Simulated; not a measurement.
**KPt: a vibration from a frozen displacement**

Computed with DFT PBE, scalar-relativistic, plane waves, PAW. Settings: plane waves to 420 eV, k-mesh 18×18×10 (Γ-centred), Gaussian smearing 0.15 eV. Spin–orbit coupling is left out, which matters for the heavy elements here. No spin polarisation. Energies are free energies at this smearing, counted from the undisturbed cell; pressure is positive in compression.

The starting cell (as given, not relaxed at this level; it stands at 0.3 GPa, and it needn't be the usual structure):

```
K Pt
1.0
     3.00085    0.00000    0.00000
    -1.50042    2.59881    0.00000
     0.00000    0.00000    5.34558
K Pt
1 1
Direct
  0.33333 0.66667 0.50000
  0.00000 0.00000 0.00000
```

Every Pt atom is moved by x along the Cartesian unit vector (0.000, 0.000, 1.000); the cell and all other atoms stay fixed. The cell's volume is 41.69 Å³; the moved atoms weigh 195.084 u together and the others 39.098 u.

```csv
x (Å),ΔE (meV/cell),total force on the moved atoms along the move (eV/Å),pressure (GPa)
-0.1000,19.51,0.3925,0.5345
-0.0500,4.86,0.1945,0.3302
0.0000,0.00,0.0000,0.2623
0.0250,1.21,-0.0971,0.2793
0.0750,10.95,-0.2928,0.4152
```

Question: What frequency belongs to this motion?

Answer: The force constant is k = −dF/dx = 3.886 eV/Å², from the parabola through x = -0.0500, 0 and 0.0250. In every cell the moved atoms swing against the rest, so the mass is μ = m₁m₂/(m₁ + m₂) = 32.571 u, and ν̃ = 521.5 cm⁻¹ × √(|k|/μ) = 180 cm⁻¹. To first order in x, and within 1 %, the force on every atom lies along the move and, within each of the two groups, in proportion to the atom's mass, so this is itself a mode at the zone centre of this cell.

Question: How far does the harmonic law reach?

Answer: At x = -0.100 Å, kx²/2 = 19.43 meV against the computed 19.51 meV (+0.4 %): the well is still close to harmonic there.

In a metal these slopes depend on the k mesh and the smearing.

Cost: 5 of the runs behind this (PBE single point; inputs of 2 atoms) took 15 to 22 s of wall time each (median 22 s), on one thread (processor not recorded). Launch command: `dft run input.yaml --threads 1 --pin off --max-ram 1228MiB --backend cpu --events-out ev --progress --plain --runs-dir out`. The program was a development build.
